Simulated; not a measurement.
NbN, one structure, two calculations

Cell: a structure deposited in the COD, taken as it stands.

```xyz
4
Lattice="2.9670 0.0000 0.0000 -1.4835 2.5695 0.0000 0.0000 0.0000 5.5380" Properties=species:S:1:pos:R:3 pbc="T T T"
Nb    0.0000    1.7130    1.3845
Nb    1.4835    0.8565    4.1535
N     0.0000    0.0000    0.0000
N     0.0000    0.0000    2.7690
```

Atoms are numbered from 1 in the order listed; like atoms form one site, named after its first atom.

First run. Computed with an electronic-structure code: DFT, PBE, plane waves and PAW, scalar-relativistic, collinear spin, 420 eV cutoff, Γ-centred 12×12×6 k-points, Fermi–Dirac smearing 0.02 eV. Start moments as typed (μB): 2 on each Nb, none on the rest.

| site | atom | V_zz (10²¹ V/m²) | η |
| --- | --- | --- | --- |
| Nb | 1 | 3.82 | 0.00 |
| N | 3 | -0.76 | 0.00 |

Second run. The same atoms and settings, except that the mesh is 18×18×9 and the Fermi–Dirac smearing is 0.05 eV.

(1) Given the first result, estimate the second.

Answers

(1) 

```tsv
site	atom	V_zz	η	change of V_zz
Nb	1	3.83	0.00	+0.01
N	3	-0.80	0.00	-0.04
```

The largest change of V_zz is on N, from -0.76 to -0.80.

At this cell the PBE pressure is 5 GPa, so with PBE the cell would grow if it were relaxed. Without spin–orbit coupling (the program notes it for Nb) the gradients can shift by some per cent, and by up to a factor of two, as the program warns. The start moments die out, and the run ends without spin.

Of two timed runs behind this (inputs of 4 atoms), the shorter took 7.9 s of wall time and the longer 17 s, on one thread of AMD EPYC 9R14 (Zen 4). Launch command: `dft run input.yaml --threads 1 --pin off --max-ram 3072MiB --backend cpu --events-out ev --progress --plain --runs-dir out`. The hosts were shared, and the program was a development build.
